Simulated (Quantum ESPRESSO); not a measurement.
# SiRu (Pm-3m) in Quantum ESPRESSO: equation of state, part 2 of 2

Quantum ESPRESSO 7.5.

## 3. Single point, PBE, 11.90 Å³/atom

The input, pw.in:

```
&CONTROL
  calculation = 'scf'
  prefix = 'pwscf'
  outdir = './tmp'
  pseudo_dir = './pseudo'
  tprnfor = .true.
  tstress = .true.
  disk_io = 'nowf'
/
&SYSTEM
  ibrav = 0
  nat = 2
  ntyp = 2
  ecutwfc = 60
  ecutrho = 440
  nbnd = 16
  occupations = 'smearing'
  smearing = 'fd'
  degauss = 0.00367493
/
&ELECTRONS
  conv_thr = 4d-10
  electron_maxstep = 120
  mixing_beta = 0.5
/
ATOMIC_SPECIES
Ru   101.0700 Ru_ONCV_PBE-1.0.oncvpsp.upf
Si    28.0850 Si.pbe-n-rrkjus_psl.1.0.0.UPF
CELL_PARAMETERS angstrom
   2.8767121567    0.0000000000    0.0000000000
   0.0000000000    2.8767121567    0.0000000000
   0.0000000000    0.0000000000    2.8767121567
ATOMIC_POSITIONS crystal
Ru     0.0000000000    0.0000000000    0.0000000000
Si     0.5000000000    0.5000000000    0.5000000000
K_POINTS automatic
9 9 9 0 0 0
```

Potentials or basis: SSSP 1.3 efficiency PBE.

Started as:

```console
$ OMP_NUM_THREADS=1 pw.x -in pw.in > pw.out
```

pw.out:

```text
This program is part of the open-source Quantum ESPRESSO suite
     for quantum simulation of materials; please cite
[... 9 lines left out ...]
     --------------------
     sticks:   dense  smooth     PW     G-vecs:    dense   smooth      PW
     Sum        1041     561    177                25173    10059    1743

     Using Slab Decomposition

     bravais-lattice index     =            0
     lattice parameter (alat)  =       5.4362  a.u.
     unit-cell volume          =     160.6519 (a.u.)^3
     number of atoms/cell      =            2
     number of atomic types    =            2
     number of electrons       =        20.00
     number of Kohn-Sham states=           16
     kinetic-energy cutoff     =      60.0000  Ry
     charge density cutoff     =     440.0000  Ry
     scf convergence threshold =      4.0E-10
     mixing beta               =       0.5000
     number of iterations used =            8  plain     mixing
     Exchange-correlation= PBE
                           (   1   4   3   4   0   0   0)

     celldm(1)=   5.436198  celldm(2)=   0.000000  celldm(3)=   0.000000
     celldm(4)=   0.000000  celldm(5)=   0.000000  celldm(6)=   0.000000

     crystal axes: (cart. coord. in units of alat)
               a(1) = (   1.000000   0.000000   0.000000 )
               a(2) = (   0.000000   1.000000   0.000000 )
               a(3) = (   0.000000   0.000000   1.000000 )

     reciprocal axes: (cart. coord. in units 2 pi/alat)
               b(1) = (  1.000000  0.000000  0.000000 )
               b(2) = (  0.000000  1.000000  0.000000 )
               b(3) = (  0.000000  0.000000  1.000000 )

     PseudoPot. # 1 for Ru read from file:
     Ru_ONCV_PBE-1.0.oncvpsp.upf
     Pseudo is Norm-conserving, Zval = 16.0
     Generated using ONCVPSP code by D. R. Hamann
     Using radial grid of 1458 points,  6 beta functions with:
                l(1) =   0
                l(2) =   0
                l(3) =   1
                l(4) =   1
                l(5) =   2
                l(6) =   2

     PseudoPot. # 2 for Si read from file:
     Si.pbe-n-rrkjus_psl.1.0.0.UPF
     Pseudo is Ultrasoft + core correction, Zval =  4.0
     Generated using "atomic" code by A. Dal Corso  v.5.1
     Using radial grid of 1141 points,  6 beta functions with:
                l(1) =   0
                l(2) =   0
                l(3) =   1
                l(4) =   1
                l(5) =   2
                l(6) =   2
     Q(r) pseudized with 0 coefficients

     atomic species   valence    mass     pseudopotential
     Ru               16.00   101.07000     Ru( 1.00)
     Si                4.00    28.08500     Si( 1.00)

     48 Sym. Ops., with inversion, found

   Cartesian axes

     site n.     atom                  positions (alat units)
         1        Ru     tau(   1) = (   0.0000000   0.0000000   0.0000000  )
         2        Si     tau(   2) = (   0.5000000   0.5000000   0.5000000  )

     number of k points=    35  Fermi-Dirac smearing, width (Ry)=  0.0037
                       cart. coord. in units 2pi/alat
        k(    1) = (   0.0000000   0.0000000   0.0000000), wk =   0.0027435
        k(    2) = (   0.0000000   0.0000000   0.1111111), wk =   0.0164609
        k(    3) = (   0.0000000   0.0000000   0.2222222), wk =   0.0164609
        k(    4) = (   0.0000000   0.0000000   0.3333333), wk =   0.0164609
        k(    5) = (   0.0000000   0.0000000   0.4444444), wk =   0.0164609
        k(    6) = (   0.0000000   0.1111111   0.1111111), wk =   0.0329218
[... 27 lines left out ...]
        k(   34) = (   0.3333333   0.4444444   0.4444444), wk =   0.0658436
        k(   35) = (   0.4444444   0.4444444   0.4444444), wk =   0.0219479

     Dense  grid:    25173 G-vectors     FFT dimensions: (  40,  40,  40)

     Smooth grid:    10059 G-vectors     FFT dimensions: (  27,  27,  27)

     Initial potential from superposition of free atoms

     starting charge      19.9989, renormalised to      20.0000
     Starting wfcs are   14 randomized atomic wfcs +    2 random wfcs

     Self-consistent Calculation

     iteration #  1     ecut=    60.00 Ry     beta= 0.50
     Davidson diagonalization with overlap
     ethr =  1.00E-02,  avg # of iterations =  3.7

     Threshold (ethr) on eigenvalues was too large:
     Diagonalizing with lowered threshold

     Davidson diagonalization with overlap
     ethr =  2.98E-04,  avg # of iterations =  1.6

     total energy              =    -200.03659827 Ry
     estimated scf accuracy    <       0.05790751 Ry

     iteration #  2     ecut=    60.00 Ry     beta= 0.50
     Davidson diagonalization with overlap
     ethr =  2.90E-04,  avg # of iterations =  2.1
[... 43 lines left out ...]
     total energy              =    -200.05057117 Ry
     estimated scf accuracy    <          2.6E-09 Ry

     iteration #  9     ecut=    60.00 Ry     beta= 0.50
     Davidson diagonalization with overlap
     ethr =  1.30E-11,  avg # of iterations =  2.0

     End of self-consistent calculation

          k = 0.0000 0.0000 0.0000 (  1237 PWs)   bands (ev):

   -52.1975 -22.1266 -22.1266 -22.1266   7.2861  15.3544  15.3544  19.8500
    19.8500  19.8500  23.6111  23.6111  23.6111  30.3832  30.3832  33.1208

          k = 0.0000 0.0000 0.1111 (  1273 PWs)   bands (ev):

   -52.1943 -22.1656 -22.1231 -22.1231   7.5361  15.3762  15.4586  19.3606
    19.3606  19.8906  22.8096  24.2757  24.2757  29.7752  30.9917  33.9635
[... 158 lines left out ...]
   -52.1262 -22.3700 -22.3691 -22.2956  12.4161  13.8434  13.8933  19.3075
    19.6858  20.8441  21.4376  22.9732  25.3796  27.5751  29.2835  29.3760

          k = 0.4444 0.4444 0.4444 (  1274 PWs)   bands (ev):

   -52.1205 -22.3615 -22.3604 -22.3604  13.0371  13.4822  13.4822  18.3888
    21.0496  21.0496  22.5104  24.1229  24.1229  27.8381  27.8381  28.2804

     the Fermi energy is    20.8999 ev

!    total energy              =    -200.05057117 Ry
     estimated scf accuracy    <          7.4E-12 Ry
     smearing contrib. (-TS)   =      -0.00026826 Ry
     internal energy E=F+TS    =    -200.05030292 Ry

     The total energy is F=E-TS. E is the sum of the following terms:
     one-electron contribution =     -52.05772780 Ry
     hartree contribution      =      39.22935254 Ry
     xc contribution           =     -26.37556040 Ry
     ewald contribution        =    -160.84636726 Ry

     convergence has been achieved in   9 iterations

     Forces acting on atoms (cartesian axes, Ry/au):

     atom    1 type  1   force =     0.00000000    0.00000000    0.00000000
     atom    2 type  2   force =     0.00000000    0.00000000    0.00000000

     Total force =     0.000000     Total SCF correction =     0.000000

     Computing stress (Cartesian axis) and pressure

          total   stress  (Ry/bohr**3)                   (kbar)     P=      180.04
   0.00122387   0.00000000   0.00000000          180.04        0.00        0.00
   0.00000000   0.00122387   0.00000000            0.00      180.04        0.00
   0.00000000   0.00000000   0.00122387            0.00        0.00      180.04

=------------------------------------------------------------------------------=
   JOB DONE.
=------------------------------------------------------------------------------=
```

It took 13 s on 1 thread of Arm Neoverse V1, shared host; peak memory 0.12 GiB.

What came out:

* Free energy: -2721.8267 eV
* Pressure: 18.0 GPa
* Band gap on the k mesh: none (metal or under the smearing width)

## 4. Single point, PBE, 12.15 Å³/atom

pw.in: that of step 3 with these lines changed.

```diff
@@ -29,5 +29,5 @@
 CELL_PARAMETERS angstrom
-   2.8767121567    0.0000000000    0.0000000000
-   0.0000000000    2.8767121567    0.0000000000
-   0.0000000000    0.0000000000    2.8767121567
+   2.8965521778    0.0000000000    0.0000000000
+   0.0000000000    2.8965521778    0.0000000000
+   0.0000000000    0.0000000000    2.8965521778
 ATOMIC_POSITIONS crystal
```

Started as:

```console
$ OMP_NUM_THREADS=1 pw.x -in pw.in > pw.out
```

Run time: 13 s. Hardware: 1 thread of Arm Neoverse V1, shared host; peak memory 0.13 GiB.

The run converged. Its results:

| Quantity | Value |
| --- | --- |
| Free energy | -2721.8723 eV |
| Pressure | 11.4 GPa |
| Band gap on the k mesh | none (metal or under the smearing width) |

## 5. Single point, PBE, 12.40 Å³/atom

pw.in: that of step 4 with these lines changed.

```diff
@@ -29,5 +29,5 @@
 CELL_PARAMETERS angstrom
-   2.8965521778    0.0000000000    0.0000000000
-   0.0000000000    2.8965521778    0.0000000000
-   0.0000000000    0.0000000000    2.8965521778
+   2.9161240700    0.0000000000    0.0000000000
+   0.0000000000    2.9161240700    0.0000000000
+   0.0000000000    0.0000000000    2.9161240700
 ATOMIC_POSITIONS crystal
```

Started as:

```console
$ OMP_NUM_THREADS=1 pw.x -in pw.in > pw.out
```

Wall time 16 s (1 thread of Arm Neoverse V1, shared host); peak memory 0.13 GiB.

The run converged. Its results:

```yaml
Free_energy: -2721.8985 eV
Pressure: 5.4 GPa
Band_gap_on_the_k_mesh: none (metal or under the smearing width)
```

## 6. Single point, PBE, 12.65 Å³/atom

pw.in: that of step 5 with these lines changed.

```diff
@@ -29,5 +29,5 @@
 CELL_PARAMETERS angstrom
-   2.9161240700    0.0000000000    0.0000000000
-   0.0000000000    2.9161240700    0.0000000000
-   0.0000000000    0.0000000000    2.9161240700
+   2.9354367128    0.0000000000    0.0000000000
+   0.0000000000    2.9354367128    0.0000000000
+   0.0000000000    0.0000000000    2.9354367128
 ATOMIC_POSITIONS crystal
```

Potentials or basis: SSSP 1.3 efficiency PBE.

Started as:

```console
$ OMP_NUM_THREADS=1 pw.x -in pw.in > pw.out
```

Run time: 15 s. Hardware: 1 thread of Arm Neoverse V1, shared host; peak memory 0.13 GiB.

The run converged. Its results:

| Property | Result |
| --- | --- |
| Free energy | -2721.9072 eV |
| Pressure | 0.1 GPa |
| Band gap on the k mesh | none (metal or under the smearing width) |

## 7. Single point, PBE, 12.89 Å³/atom

pw.in: that of step 6 with these lines changed.

```diff
@@ -29,5 +29,5 @@
 CELL_PARAMETERS angstrom
-   2.9354367128    0.0000000000    0.0000000000
-   0.0000000000    2.9354367128    0.0000000000
-   0.0000000000    0.0000000000    2.9354367128
+   2.9544985242    0.0000000000    0.0000000000
+   0.0000000000    2.9544985242    0.0000000000
+   0.0000000000    0.0000000000    2.9544985242
 ATOMIC_POSITIONS crystal
```

Started as:

```console
$ OMP_NUM_THREADS=1 pw.x -in pw.in > pw.out
```

Run time: 14 s. Hardware: 1 thread of Arm Neoverse V1, shared host; peak memory 0.13 GiB.

The run converged. Its results:

| Property | Result |
| --- | --- |
| Free energy | -2721.9001 eV |
| Pressure | -4.7 GPa |
| Band gap on the k mesh | none (metal or under the smearing width) |

## 8. Single point, PBE, 13.14 Å³/atom

pw.in: that of step 7 with these lines changed.

```diff
@@ -29,5 +29,5 @@
 CELL_PARAMETERS angstrom
-   2.9544985242    0.0000000000    0.0000000000
-   0.0000000000    2.9544985242    0.0000000000
-   0.0000000000    0.0000000000    2.9544985242
+   2.9733174935    0.0000000000    0.0000000000
+   0.0000000000    2.9733174935    0.0000000000
+   0.0000000000    0.0000000000    2.9733174935
 ATOMIC_POSITIONS crystal
```

Started as:

```console
$ OMP_NUM_THREADS=1 pw.x -in pw.in > pw.out
```

Run time: 14 s. Hardware: 1 thread of Arm Neoverse V1, shared host; peak memory 0.13 GiB.

Results (log left out):

```
Free energy            : -2721.8789 eV
Pressure               : -9.1 GPa
Band gap on the k mesh : none (metal or under the smearing width)
```

## 9. Equation of state, PBE

Potentials or basis: SSSP 1.3 efficiency PBE.

This step only gathers the single runs of the series.

What came out:

| Property | Result |
| --- | --- |
| Equilibrium volume | 12.66 Å³/atom |
| Bulk modulus | 259 GPa |
| Pressure derivative of the bulk modulus | 4.3 |

Energy against volume, from the lowest point:
```
volume (Å³/atom)  energy (meV/atom)
          11.655              73.83
          11.903              40.26
          12.151              17.43
          12.399               4.32
          12.647               0.00
          12.895               3.55
          13.143              14.16
```
